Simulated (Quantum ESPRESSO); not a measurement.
Crystal: NbW.

```
W Nb
1.0
     1.61743   -2.27363    0.00000
     1.61743    2.27363    0.00000
     0.00000    0.00000    4.59849
W Nb
1 1
Direct
  0.50000 0.50000 0.50000
  0.00000 0.00000 0.00000
```

The cell comes from a database or a generator and needn't be the stable form of this composition.

| Quantity | Value |
| --- | --- |
| Program | Quantum ESPRESSO 7.5 |
| Task | single point |
| Functional | PBEsol |
| Potentials or basis | GBRV 1.5 PBEsol |
| Cutoff | 762 eV |
| Density cutoff | 6095 eV |
| k mesh | 10 × 10 × 6 |
| Occupations | fermi-dirac, width 0.05 eV |
| Spin | no spin polarisation |

On this cell: pressure -6.9 GPa; largest force under 0.003 eV/Å; band gap on the k mesh none (metal or under the smearing width).

The same run follows on a disturbed copy (atoms moved at random, drawn with an rms of 0.05 Å):

```
CELL_PARAMETERS angstrom
1.61743 -2.27363 0.00000
1.61743 2.27363 0.00000
0.00000 0.00000 4.59849
ATOMIC_POSITIONS crystal
W 0.49160 0.50511 0.50362
Nb 0.99746 0.01451 0.00311
```

Q: What changes?

A: The energy (extrapolated to zero smearing) moves by +1.2 meV/atom; pressure -6.8 GPa; largest force 0.188 eV/Å; band gap on the k mesh none (metal or under the smearing width).

Forces on the atoms (eV/Å):
```
W    0.180  0.050 -0.025
Nb  -0.180 -0.050  0.025
```

Stress tensor (GPa, compression positive):
```
-7.13 -0.01  0.00
-0.01 -6.67  0.00
 0.00  0.00 -6.71
```

Cost: of two timed runs behind this (PBEsol single point; inputs of 2 atoms), the shorter needed 35 s of wall time and the longer 76 s, on 2 MPI ranks of Arm Neoverse V2. Launch command of the longer: `OMP_NUM_THREADS=1 mpirun -n 2 pw.x -nk 2 -in pw.in > pw.out`. The hosts were shared, so the times are rough.
